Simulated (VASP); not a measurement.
# Cd (P6_3/mmc) in VASP: equation of state

How stiff is Cd in PBE, and what volume does it want? The cell is scaled to several volumes.

All numbers are computed with VASP 6.6.1; they aren't measurements. Logs are shortened: lines on timing, memory, paths and dates and some standing lists are left out, and cuts for length are marked.

### 1 The structure

Symmetry: P6_3/mmc, No. 194, hexagonal system. The conventional cell has a = 2.979 Å, b = 2.979 Å, c = 5.618 Å, α = 90.00°, β = 90.00°, γ = 120.00°. Around Cd (site symmetry -6m2) lie 12 Cd at 2.98 to 3.29 Å.

### 2 Equation of state, PBE, 20.29 Å³/atom (volume scaled by 0.94)

Contents of INCAR:

```
SYSTEM = Cd
PREC = Accurate ; ENCUT = 520
EDIFF = 1E-7 ; ISMEAR = -1
SIGMA = 0.05 ; LREAL = .False.
LASPH = .True. ; NELM = 80
ALGO = Normal ; ISIF = 2
LWAVE = .False. ; LCHARG = .False.
GGA = PE ; NBANDS = 19
```

Contents of KPOINTS:

```
regular mesh
0
Gamma
  10 10 5
  0 0 0
```

Contents of POSCAR:

```
Cd
1.0
    2.9180596717      0.0000000000      0.0000000000
   -1.4590298358      2.5271138055      0.0000000000
    0.0000000000      0.0000000000      5.5029719036
Cd
2
Direct
    0.6666666667      0.3333333333      0.7500000000
    0.3333333333      0.6666666667      0.2500000000
```

Potentials or basis: VASP PAW PBE potentials, release 64 (Cd).

Launch:

```
> cat potpaw_PBE.64/Cd/POTCAR > POTCAR
> mpirun -np 1 vasp_std > vasp.out
```

OUTCAR:

```text
SYSTEM = Cd
   PREC = Accurate
   ENCUT = 520
   EDIFF = 1E-7
   ISMEAR = -1
   LREAL = .False.
   LASPH = .True.
   NELM = 80
   ISIF = 2
   GGA = PE

 ion  position               nearest neighbor table
   1  0.667  0.333  0.750-   2 3.23   2 3.23   2 3.23   2 3.23   2 3.23   2 3.23
   2  0.333  0.667  0.250-   1 3.23   1 3.23   1 3.23   1 3.23   1 3.23   1 3.23

  LATTYP: Found a hexagonal cell.
 ALAT       =     2.9180596717
 C/A-ratio  =     1.8858325472

  Lattice vectors:

 A1 = (   2.9180596717,   0.0000000000,   0.0000000000)
 A2 = (  -1.4590298358,   2.5271138055,   0.0000000000)
 A3 = (   0.0000000000,   0.0000000000,   5.5029719036)

Analysis of symmetry for initial positions (statically):
=====================================================================
 Subroutine PRICEL returns:
 Original cell was already a primitive cell.

 Routine SETGRP: Setting up the symmetry group for a
 hexagonal supercell.

 Subroutine GETGRP returns: Found 24 space group operations
 (whereof 12 operations were pure point group operations)
 out of a pool of 24 trial point group operations.

The static configuration has the point symmetry D_3d.
 The point group associated with its full space group is D_6h.

Analysis of symmetry for dynamics (positions and initial velocities):
=====================================================================
 Subroutine PRICEL returns:
 Original cell was already a primitive cell.

 Routine SETGRP: Setting up the symmetry group for a
 hexagonal supercell.

 Subroutine GETGRP returns: Found 24 space group operations
 (whereof 12 operations were pure point group operations)
 out of a pool of 24 trial point group operations.

The dynamic configuration has the point symmetry D_3d.
 The point group associated with its full space group is D_6h.

 Subroutine INISYM returns: Found 24 space group operations
 (whereof 12 operations are pure point group operations),
 and found     1 'primitive' translations

----------------------------------------------------------------------------------------

                                     Primitive cell

  volume of cell :      40.5804

  direct lattice vectors                    reciprocal lattice vectors
     2.918059672  0.000000000  0.000000000     0.342693472  0.197854168  0.000000000
    -1.459029836  2.527113805  0.000000000     0.000000000  0.395708336  0.000000000
     0.000000000  0.000000000  5.502971904     0.000000000  0.000000000  0.181719990

  length of vectors
     2.918059672  2.918059672  5.502971904     0.395708336  0.395708336  0.181719990
[... 98 lines left out ...]
   EDIFF  = 0.1E-06   stopping-criterion for ELM
   LREAL  =      F    real-space projection
   EDIFFG = 0.1E-05   stopping-criterion for IOM
   NSW    =      0    number of steps for IOM
   IBRION =     -1    ionic relax: 0-MD 1-quasi-New 2-CG
   NFREE  =      0    steps in history (QN), initial steepest desc. (CG)
   ISIF   =      2    stress and relaxation
   ISYM   =      2    0-nonsym 1-usesym 2-fastsym
   POTIM  = 0.5000    time-step for ionic-motion
   TEBEG  =    0.0;   TEEND  =   0.0 temperature during run
   PSTRESS=    0.0 pullay stress
   NELECT =      24.0000    total number of electrons
   NUPDOWN=      -1.0000    fix difference up-down
   EMIN   =  10.00;   EMAX   =-10.00  energy-range for DOS
   EFERMI =   0.00;   METHOD = LEGACY
   ISMEAR =    -1;   SIGMA  =   0.05  broadening in eV -4-tet -1-fermi 0-gaus
   EFERMI_NEDOS =   21; number of points for ismear=-14 and -15
   IALGO  =     38    algorithm
   IMIX   =      4    mixing-type and parameters
     AMIX     =   0.40;   BMIX     =  1.00
     AMIX_MAG =   1.60;   BMIX_MAG =  1.00
  volume/ion in A,a.u.               =      20.29       136.93
  Fermi-wavevector in a.u.,A,eV,Ry     =   1.374168  2.596801 25.692393  1.888338
  Thomas-Fermi vector in A             =   2.499619
   LORBIT       =      0    0 simple, 1 ext, 2 COOP (PROOUT), +10 PAW based schemes
   GGA     = PE    functional components
   LHFCALC =     F    Hartree Fock is set to
   AEXX    =    0.0000 exact exchange contribution
   IVDW    =     0    specifies the selected vdW correction
   LEPSILON=     F    determine dielectric tensor
   LRPA    =     F    only Hartree local field effects (RPA)
 non-spin polarized calculation
  energy-cutoff  :      520.00
  volume of cell :       40.58
 maximum number of plane-waves:      1131
 NGX is ok and might be reduce to    24
   NGX = 11   NGY = 11   NGZ = 21

 number of electron      24.0000016 magnetization

 Free energy of the ion-electron system (eV)
  ---------------------------------------------------
  ext. energy  EPLUGINS =         0.00000000
  ---------------------------------------------------
  free energy    TOTEN  =        -1.39422681 eV

  energy without entropy =       -1.39169523  energy(sigma->0) =       -1.39296102

 E-fermi :   3.2815     XC(G=0): -11.3651

 val. band max:        3.2478006370   @ k =   0.3000   0.0000   0.0000
 cond. band min:       3.3885584271   @ k =   0.4000   0.0000   0.0000
 fundamental gap:      0.1407577901
 Fermi energy:         3.2815075329

 k-point     1 :       0.0000    0.0000    0.0000
  band No.  band energies     occupation
      1      -6.7381      2.00000
      2      -6.4430      2.00000
      3      -5.9924      2.00000
      4      -5.9924      2.00000
      5      -5.9333      2.00000
      6      -5.9333      2.00000
[... 857 lines left out ...]
      6      -5.5837      2.00000
[... 11 lines left out ...]
     18      12.9195      0.00000
     19      16.3716      0.00000

 [... further k-points ...]

------------------------ aborting loop because EDIFF is reached ----------------------------------------

  FORCE on cell =-STRESS in cart. coord.  units (eV):
  Direction    XX          YY          ZZ          XY          YZ          ZX
  --------------------------------------------------------------------------------------
  -------------------------------------------------------------------------------------
  Total        2.3405415      2.3405415      1.3315966      0.0000000      0.0000000      0.0000000
  in kB       92.4082343     92.4082343     52.5735138      0.0000000      0.0000000      0.0000000
  external PRESSURE =      79.1299941 kB  Pullay stress =       0.0000000 kB

 VOLUME and BASIS-vectors are now :
 -----------------------------------------------------------------------------
  energy-cutoff  :      520.00
  volume of cell :       40.58
      direct lattice vectors                 reciprocal lattice vectors
     2.918059672  0.000000000  0.000000000     0.342693472  0.197854168  0.000000000
    -1.459029836  2.527113805  0.000000000     0.000000000  0.395708336  0.000000000
     0.000000000  0.000000000  5.502971904     0.000000000  0.000000000  0.181719990

 POSITION                                       TOTAL-FORCE (eV/Angst)
 -----------------------------------------------------------------------------------
      1.45903      0.84237      4.12723         0.000000     -0.000000      0.000000
     -0.00000      1.68474      1.37574        -0.000000      0.000000      0.000000
 -----------------------------------------------------------------------------------
    total drift:                               -0.000000      0.000000      0.000000

  FREE ENERGIE OF THE ION-ELECTRON SYSTEM (eV)
  ---------------------------------------------------
  free  energy   TOTEN  =        -1.3942268117 eV

  energy  without entropy=       -1.3916952340  energy(sigma->0) =       -1.39296102
```

Run time: 22 s. Hardware: 1 thread of Intel Xeon Platinum 8488C (Sapphire Rapids), shared host; peak memory 0.17 GiB.

Results:

* Free energy: -1.3942 eV
* Pressure: 7.9 GPa
* Band gap on the k mesh: none (metal or under the smearing width)

### 3 Equation of state, PBE, 20.72 Å³/atom (volume scaled by 0.96)

Contents of INCAR:

```
ALGO = Normal
EDIFF = 1E-7
ENCUT = 520
GGA = PE
ISIF = 2
ISMEAR = -1
LASPH = True
LCHARG = False
LREAL = False
LWAVE = False
NBANDS = 19
NELM = 100
PREC = Accurate
SIGMA = 0.05
```

Contents of KPOINTS:

```
k-points
0
Gamma
  10 10 5
```

Contents of POSCAR:

```
Cd
1.0
    2.9386100647      0.0000000000      0.0000000000
   -1.4693050324      2.5449109679      0.0000000000
    0.0000000000      0.0000000000      5.5417265037
Cd
2
Direct
    0.6666666667      0.3333333333      0.7500000000
    0.3333333333      0.6666666667      0.2500000000
```

Potentials or basis: VASP PAW PBE potentials, release 64 (Cd).

Launch:

```
> cat potpaw_PBE.64/Cd/POTCAR > POTCAR
> mpirun -np 1 vasp_std > vasp.out
```

Run time: 17 s. Hardware: 1 thread of Intel Xeon Platinum 8488C (Sapphire Rapids), shared host; peak memory 0.17 GiB.

Results (log left out):

* Free energy: -1.4320 eV
* Pressure: 6.1 GPa
* Band gap on the k mesh: none (metal or under the smearing width)

### 4 Equation of state, PBE, 21.15 Å³/atom (volume scaled by 0.98)

Contents of INCAR:

```
ALGO = Normal ; EDIFF = 1E-7
ENCUT = 520 ; GGA = PE
ISIF = 2 ; ISMEAR = -1
LASPH = True ; LCHARG = False
LREAL = False ; LWAVE = False
NBANDS = 19 ; NELM = 80
PREC = Accurate ; SIGMA = 0.05
```

KPOINTS is that of step 3.

Contents of POSCAR:

```
Cd
1.0
    2.9588769815      0.0000000000      0.0000000000
   -1.4794384907      2.5624626327      0.0000000000
    0.0000000000      0.0000000000      5.5799465150
Cd
2
Direct
    0.6666666667      0.3333333333      0.7500000000
    0.3333333333      0.6666666667      0.2500000000
```

Launch:

```
> cat potpaw_PBE.64/Cd/POTCAR > POTCAR
> mpirun -np 1 vasp_std > vasp.out
```

Run time: 20 s. Hardware: 1 thread of Intel Xeon Platinum 8488C (Sapphire Rapids), shared host; peak memory 0.17 GiB.

The run converged. Its results:

```yaml
Free_energy: -1.4608 eV
Pressure: 4.6 GPa
Band_gap_on_the_k_mesh: none (metal or under the smearing width)
```

### 5 Equation of state, PBE, 22.02 Å³/atom (volume scaled by 1.02)

Contents of INCAR:

```
SYSTEM = Cd
  ALGO = Normal
  EDIFF = 1E-7
  ENCUT = 520
  GGA = PE
  ISIF = 2
  ISMEAR = -1
  LASPH = .True.
  LCHARG = .False.
  LREAL = .False.
  LWAVE = .False.
  NBANDS = 19
  NELM = 80
  PREC = Accurate
  SIGMA = 0.05
```

Contents of KPOINTS:

```
k-points
0
Gamma
  10 10 5
  0 0 0
```

Contents of POSCAR:

```
Cd
1.0
    2.9985981908      0.0000000000      0.0000000000
   -1.4992990954      2.5968622090      0.0000000000
    0.0000000000      0.0000000000      5.6548540644
Cd
2
Direct
    0.6666666667      0.3333333333      0.7500000000
    0.3333333333      0.6666666667      0.2500000000
```

Launch:

```
> cat potpaw_PBE.64/Cd/POTCAR > POTCAR
> mpirun -np 1 vasp_std > vasp.out
```

Wall time 17 s (1 thread of Intel Xeon Platinum 8488C (Sapphire Rapids), shared host); peak memory 0.17 GiB.

The run converged. Its results:

| Quantity | Value |
| --- | --- |
| Free energy | -1.4957 eV |
| Pressure | 2.0 GPa |
| Band gap on the k mesh | none (metal or under the smearing width) |

### 6 Equation of state, PBE, 22.45 Å³/atom (volume scaled by 1.04)

Contents of INCAR:

```
SYSTEM = Cd
  ALGO = Normal
  EDIFF = 1E-7
  ENCUT = 520
  GGA = PE
  ISIF = 2
  ISMEAR = -1
  LASPH = .TRUE.
  LCHARG = .FALSE.
  LREAL = .FALSE.
  LWAVE = .FALSE.
  NBANDS = 19
  NELM = 80
  PREC = Accurate
  SIGMA = 0.05
```

Contents of KPOINTS:

```
k-points
0
G
  10 10 5
  0 0 0
```

Contents of POSCAR:

```
Cd
1.0
    3.0180701533      0.0000000000      0.0000000000
   -1.5090350766      2.6137254232      0.0000000000
    0.0000000000      0.0000000000      5.6915749249
Cd
2
Direct
    0.6666666667      0.3333333333      0.7500000000
    0.3333333333      0.6666666667      0.2500000000
```

Potentials or basis: VASP PAW PBE potentials, release 64 (Cd).

Launch:

```
> cat potpaw_PBE.64/Cd/POTCAR > POTCAR
> mpirun -np 1 vasp_std > vasp.out
```

It took 17 s on 1 thread of Intel Xeon Platinum 8488C (Sapphire Rapids), shared host; peak memory 0.17 GiB.

The run converged. Its results:

- Free energy: -1.5036 eV
- Pressure: 0.9 GPa
- Band gap on the k mesh: none (metal or under the smearing width)

### 7 Equation of state, PBE, 22.88 Å³/atom (volume scaled by 1.06)

Contents of INCAR:

```
PREC     = Accurate       # precision mode
ENCUT    = 520            # plane-wave cutoff, eV
EDIFF    = 1E-7           # SCF threshold, eV
ISMEAR   = -1             # smearing method
SIGMA    = 0.05           # smearing width, eV
LREAL    = False          # projectors in reciprocal space
LASPH    = True           # aspherical terms in the spheres
NELM     = 100            # most SCF steps
ALGO     = Normal         # electronic algorithm
ISIF     = 2              # what is computed and relaxed
LWAVE    = False          # write WAVECAR
LCHARG   = False          # write CHGCAR
GGA      = PE             # functional
NBANDS   = 19             # bands
```

Contents of KPOINTS:

```
regular mesh
0
Gamma
  10 10 5
```

Contents of POSCAR:

```
Cd
1.0
    3.0372940483      0.0000000000      0.0000000000
   -1.5186470242      2.6303738046      0.0000000000
    0.0000000000      0.0000000000      5.7278279719
Cd
2
Direct
    0.6666666667      0.3333333333      0.7500000000
    0.3333333333      0.6666666667      0.2500000000
```

Launch:

```
> cat potpaw_PBE.64/Cd/POTCAR > POTCAR
> mpirun -np 1 vasp_std > vasp.out
```

Wall time 21 s (1 thread of Intel Xeon Platinum 8488C (Sapphire Rapids), shared host); peak memory 0.17 GiB.

It converged, with:

```yaml
Free_energy: -1.5062 eV
Pressure: 0.0 GPa
Band_gap_on_the_k_mesh: none (metal or under the smearing width)
```

### 8 Equation of state, PBE

Potentials or basis: VASP PAW PBE potentials, release 64 (Cd).

No new run: the results of the series are fitted here.

What came out:

```
Equilibrium volume                        : 22.89 Å³/atom (rough: see the caveat)
Bulk modulus at fixed shape and positions : 46 GPa (rough)
```

Energy against volume, from the lowest point:
| volume (Å³/atom) | energy (meV/atom) |
| --- | --- |
| 20.290 | 55.97 |
| 20.722 | 37.09 |
| 21.154 | 22.69 |
| 21.585 | 12.23 |
| 22.017 | 5.24 |
| 22.449 | 1.29 |
| 22.880 | 0.00 |

Caveat: the minimum lies near or beyond the end of the volumes run; the cell was scaled at fixed shape and fractional positions, which overstates the stiffness of a crystal with free parameters, most of all of layers and chains.
